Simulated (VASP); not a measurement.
HgS, 6 atoms in the cell. It takes space group P3_221 (No. 154, trigonal). The conventional cell has a = 4.381 Å, b = 4.381 Å, c = 9.720 Å, α = 90.00°, β = 90.00°, γ = 120.00°. Hg (site symmetry 2) is surrounded by 2 S at 2.39 Å. Around S (site symmetry 2) lie 2 Hg at 2.39 Å. Measurements of this composition are mostly on another form, of space group No. 152.

```yaml
Program: VASP 6.6.1
Task: relaxation of cell and atoms
Functional: PBE
Potentials_or_basis: VASP PAW PBE potentials, release 64 (Hg, S)
Cutoff: 300 eV
k_mesh: 5 × 5 × 2
Occupations: gaussian, width 0.03 eV
Spin: no spin polarisation
Further_INCAR_settings: ALGO = Normal; EDIFF = 1e-07; IBRION = 2; EDIFFG = -0.005; NSW = 90; ISIF = 3
```

Potentials or basis: VASP PAW PBE potentials, release 64 (Hg, S).

Command:

```bash
$ cat potpaw_PBE.64/Hg/POTCAR potpaw_PBE.64/S/POTCAR > POTCAR
$ mpirun -np 2 vasp_std > vasp.out
```

Hardware: 2 MPI ranks on Intel(R) Xeon(R) Platinum 8488C (Sapphire Rapids), with other jobs on the host.

How long does it take, and how much memory?

Run time: 80 s on 2 MPI ranks on Intel(R) Xeon(R) Platinum 8488C (Sapphire Rapids), with other jobs on the host, peak memory 0.19 GiB a rank. Counts: scf iterations 81, k points 10, ion steps 9.
